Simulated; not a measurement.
**From three elastic constants to directional properties of ScPt$_{3}$**

Method: DFT PBEsol, scalar-relativistic, plane waves, PAW. Plane waves to 420 eV; Γ-centred k mesh 10×10×10; Fermi-Dirac smearing of 0.15 eV. No spin polarisation.

Equilibrium structure at this level:
```cif
data_structure
_symmetry_space_group_name_H-M 'Pm-3m'
_symmetry_Int_Tables_number 221
_cell_length_a 3.9537
_cell_length_b 3.9537
_cell_length_c 3.9537
_cell_angle_alpha 90.000
_cell_angle_beta 90.000
_cell_angle_gamma 90.000
_cell_volume 61.80
loop_
_atom_site_label
_atom_site_type_symbol
_atom_site_symmetry_multiplicity
_atom_site_Wyckoff_symbol
_atom_site_fract_x
_atom_site_fract_y
_atom_site_fract_z
_atom_site_occupancy
Sc1 Sc 1 a 0.00000 0.00000 0.00000 1
Pt1 Pt 3 c 0.00000 0.50000 0.50000 1
```

In a metal, frequencies and elastic constants depend on the k mesh and the smearing, soft modes and shear constants most. Spin–orbit coupling is left out, which can shift energies with elements as heavy as these.

With ions relaxed, on the cubic axes: C11 = 332.6, C12 = 172.5, C44 = 133.8 GPa. The density is 16.933 g/cm³.

Question: Is the crystal stable against strain, and how anisotropic is it?

Answer: Born's conditions hold: C11 + 2C12 = 677.6, C11 − C12 = 160.1 and C44 = 133.8 GPa are all positive. B = (C11 + 2C12)/3 = 225.9 GPa. The two shear moduli are C44 and C′ = (C11 − C12)/2 = 80.1 GPa, so Zener's ratio is A = C44/C′ = 1.67: the tetragonal shear C′ is the soft one, as in many fcc and bcc metals and zincblende crystals. The Cauchy pressure C12 − C44 is 38.7 GPa; it would vanish for pair forces between atoms on inversion centres at zero pressure, and a positive value is usual with metallic or many-body binding.

Question: Give the sound speeds along the three symmetry directions.

Answer: The Christoffel equation gives ρv² for each branch:
```csv
direction,branch,ρv²,GPa,v (m/s)
[100],L,C11,332.6,4432
[100],T (×2),C44,133.8,2811
[110],L,(C11 + C12 + 2C44)/2,386.3,4777
[110],"T, u ∥ [001]",C44,133.8,2811
[110],"T, u ∥ [1-10]",(C11 − C12)/2,80.1,2174
[111],L,(C11 + 2C12 + 4C44)/3,404.2,4886
[111],T (×2),(C11 − C12 + C44)/3,98.0,2405
```

Question: How does Young's modulus depend on direction?

Answer: Inverting gives S11 = 4.655, S12 = -1.590, S44 = 7.475 TPa⁻¹. Along a unit vector (l, m, n), 1/E = S11 − 2(S11 − S12 − S44/2)(l²m² + m²n² + n²l²), where the last bracket is 0, 1/4 and 1/3 for [100], [110] and [111]: E = 215, 294 and 335 GPa. With A > 1 the body diagonal is stiffest. For a film on (001), the biaxial modulus is C11 + C12 − 2C12²/C11 = 326 GPa and the normal strain is −2C12/C11 = -1.04 times the in-plane one.

Wall times: PBEsol elastic-constant run (4 atoms), 99 s; PBEsol phonon run, 3.9 min. They ran on one thread of Arm Neoverse V1. Launch command: `dft run input.yaml --threads 1 --pin off --max-ram 3072MiB --backend cpu --events-out ev --progress --plain --runs-dir out`. The times give a sense of scale, and aren't a controlled comparison. The hosts were shared, and the program was a development build.
